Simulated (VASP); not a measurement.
A calculation with VASP 6.6.1 of NbRu (ASE script, structure from a P1 CIF):

File run.py:

```python
from ase.calculators.vasp import Vasp
from ase.dft.bandgap import bandgap
from ase.io import read

atoms = read('NbRu.cif')
calc = Vasp(
    directory='calc',
    xc='rpbe',
    pp='PBE',
    setups='recommended',
    pp_version='54',
    prec='Accurate',
    encut=520,
    ediff=1e-07,
    ismear=0,
    sigma=0.05,
    lreal=False,
    lasph=True,
    nelm=100,
    algo='Normal',
    isif=2,
    lwave=False,
    lcharg=True,
    lelf=True,
    lvhar=True,
    kpts=[8, 8, 8],
    gamma=True,
)
atoms.calc = calc

print('energy (eV):', atoms.get_potential_energy())
print('free energy (eV):', atoms.get_potential_energy(force_consistent=True))
print('forces (eV/A):')
print(atoms.get_forces())
print('stress (eV/A^3, Voigt):', atoms.get_stress())
print('Fermi level (eV):', calc.get_fermi_level())
gap, top, bottom = bandgap(calc)
print('band gap (eV):', gap, 'from (spin, k, band)', top, 'to', bottom)
```

NbRu.cif

```cif
data_NbRu
_cell_length_a 3.18400000
_cell_length_b 3.18400000
_cell_length_c 3.18400000
_cell_angle_alpha 90.00000000
_cell_angle_beta 90.00000000
_cell_angle_gamma 90.00000000
_space_group_name_H-M_alt 'P1'
_space_group_name_Hall 'P 1'
_space_group_IT_number 1
loop_
_space_group_symop_operation_xyz
'x,y,z'
loop_
_atom_site_label
_atom_site_type_symbol
_atom_site_symmetry_multiplicity
_atom_site_Wyckoff_symbol
_atom_site_fract_x
_atom_site_fract_y
_atom_site_fract_z
_atom_site_occupancy
Ru1 Ru 1 a 0.5000000000 0.5000000000 0.5000000000 1
Nb1 Nb 1 a 0.0000000000 0.0000000000 0.0000000000 1
```

Potentials or basis: VASP PAW PBE potentials, release 54 (Ru_pv, Nb_sv).

Launch:

```console
$ python run.py
```

Problem. Write the same calculation in another form: native input, structure from a POSCAR.

Solution. As run:

INCAR

```
  PREC = Accurate
  ENCUT = 520
  EDIFF = 1E-6
  ISMEAR = 0
  SIGMA = 0.05
  LREAL = F
  LASPH = T
  NELM = 80
  ALGO = Normal
  ISIF = 2
  LWAVE = F
  LCHARG = F
  GGA = RP
  NBANDS = 20
```

KPOINTS

```
Automatic mesh
0
Gamma
  8 8 8
```

The input POSCAR:

```
NbRu
1.0
    3.1840000000      0.0000000000      0.0000000000
    0.0000000000      3.1840000000      0.0000000000
    0.0000000000      0.0000000000      3.1840000000
Ru Nb
1 1
Direct
    0.5000000000      0.5000000000      0.5000000000
    0.0000000000      0.0000000000      0.0000000000
```

Potentials or basis: VASP PAW PBE potentials, release 54 (Ru_pv, Nb_sv).

Command:

```sh
$ cat potpaw_PBE.54/Ru_pv/POTCAR potpaw_PBE.54/Nb_sv/POTCAR > POTCAR
$ mpirun -np 1 vasp_std > vasp.out
```

Both were run:

|  | ASE script, structure from a P1 CIF | native input, structure from a POSCAR |
| --- | --- | --- |
| Pressure | 1.0 GPa | 1.0 GPa |
| Band gap on the k mesh | none (metal or under the smearing width) | none (metal or under the smearing width) |

Keys that steer only the numerical path or the files written may differ.

Caveat: the PAW data sets were made with another functional, which shifts forces and pressure a little.

Run times: of two timed runs behind this (RPBE single point; inputs of 2 atoms), the shorter took 15 s of wall time and the longer 20 s, on one MPI rank of Intel Xeon Platinum 8559C (Emerald Rapids). The hosts were shared with other jobs.
